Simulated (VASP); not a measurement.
TiH2, 3 atoms in the cell. The structure is tetragonal, space group I4/mmm (No. 139). Conventional cell: a = 3.193 Å, b = 3.193 Å, c = 4.267 Å, α = 90.00°, β = 90.00°, γ = 90.00°. Ti (site symmetry 4/mmm) is surrounded by 8 H at 1.92 Å. Around H (site symmetry -4m2) lie 4 Ti at 1.92 Å and 2 H at 2.13 Å. 

| Quantity | Value |
| --- | --- |
| Program | VASP 6.6.1 |
| Task | single point |
| Functional | PBE |
| Potentials or basis | VASP PAW PBE potentials, release 64 (Ti_sv, H) |
| Cutoff | 520 eV |
| k mesh | 12 × 12 × 12 |
| Occupations | gaussian, width 0.02 eV |
| Spin | no spin polarisation |
| Further INCAR settings | ALGO = Fast; EDIFF = 1e-06; NBANDS = 14 |

Potentials or basis: VASP PAW PBE potentials, release 64 (Ti_sv, H).

Run with:

```bash
$ cat potpaw_PBE.64/Ti_sv/POTCAR potpaw_PBE.64/H/POTCAR > POTCAR
$ mpirun -np 1 vasp_std > vasp.out
```

Hardware: 1 thread of Intel(R) Xeon(R) Platinum 8488C (Sapphire Rapids), with other jobs on the host.

How long does it take, and how much memory?

It took 38 s on 1 thread of Intel(R) Xeon(R) Platinum 8488C (Sapphire Rapids) (shared host), peak memory 0.17 GiB. Counts: scf iterations 18, k points 163.
